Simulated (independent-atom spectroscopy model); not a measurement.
Mo₆PbS₈: ion backscattering

Material: Mo₆PbS₈, density 6.177 g/cm³ (from a cell in the Crystallography Open Database). Calculated for a thin film: kinematic factor at the mean atomic weight, Rutherford cross section in the laboratory frame with L'Ecuyer screening, area = atoms × cross section. Energy loss, isotope splitting and nuclear resonances are left out, resolution is ideal, and atoms about as light as the ion give no peak.

Conditions: 3 MeV ⁷Li ions, scattering angle 165°.

```csv
energy (keV),assignment,relative intensity,kinematic factor,cross section (b/sr)
1251,S,17.9,0.4169,0.312
2249,Mo,100.0,0.7497,2.32
2626,Pb,63.4,0.8753,8.84
```
